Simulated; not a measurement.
Computed with DFT PBE, scalar-relativistic, plane waves, PAW. All cells share a 420 eV cutoff and Γ-centred k meshes spaced about 0.3 Å⁻¹ or finer (0.25 for metals, 2π included). No spin polarisation.

Temperature and zero-point effects are left out.

Compare these two cells of AlN, each relaxed at this level.

A.

```cif
data_structure
_symmetry_space_group_name_H-M 'Fm-3m'
_symmetry_Int_Tables_number 225
_cell_length_a 4.0705
_cell_length_b 4.0705
_cell_length_c 4.0705
_cell_angle_alpha 90.000
_cell_angle_beta 90.000
_cell_angle_gamma 90.000
_cell_volume 67.45
loop_
_atom_site_label
_atom_site_type_symbol
_atom_site_symmetry_multiplicity
_atom_site_Wyckoff_symbol
_atom_site_fract_x
_atom_site_fract_y
_atom_site_fract_z
_atom_site_occupancy
Al1 Al 4 a 0.00000 0.00000 0.00000 1
N1 N 4 b 0.50000 0.00000 0.00000 1
```

B.

```cif
data_structure
_symmetry_space_group_name_H-M 'F-43m'
_symmetry_Int_Tables_number 216
_cell_length_a 4.4032
_cell_length_b 4.4032
_cell_length_c 4.4032
_cell_angle_alpha 90.000
_cell_angle_beta 90.000
_cell_angle_gamma 90.000
_cell_volume 85.37
loop_
_atom_site_label
_atom_site_type_symbol
_atom_site_symmetry_multiplicity
_atom_site_Wyckoff_symbol
_atom_site_fract_x
_atom_site_fract_y
_atom_site_fract_z
_atom_site_occupancy
Al1 Al 4 a 0.00000 0.00000 0.00000 1
N1 N 4 d 0.25000 0.25000 0.75000 1
```

**Question.** Which would you expect to be lower, and how large is the difference?

**Answer.** B is lower, by 147 meV/atom. A has the rock salt type, space group Fm-3m (No. 225), 8.4 Å³/atom and a gap of 4.44 eV on its mesh; B has the zinc blende type, space group F-43m (No. 216), 10.7 Å³/atom and a gap of 3.31 eV. Counting N atoms around Al (those within 1.25 times the shortest such distance or 1.15 times the sum of covalent radii), A has Al 6 and B has Al 4. The lower one is the more open, so pressure narrows the difference. Both come from trial cells of a structure search. A has the structure into which a cell from COD that may be a prediction relaxes.

Kohn–Sham gaps at this level usually fall short of measured ones. With atoms moved at random, B came back. A had no clear such test and can be a saddle point.

Wall time of the runs, where recorded: PBE cell relaxation (4 runs, 2 atoms), 1.5 to 5 s each on one thread; PBE phonon run, 73 s on 3 threads. They ran on Arm Neoverse V1. Launch command of the longest: `dft run input.yaml --threads 3 --pin off --max-ram 7680MiB --backend cpu --events-out ev --progress --plain --runs-dir out`. This isn't a like-for-like benchmark. The hosts were shared with other jobs. The program was a development build.
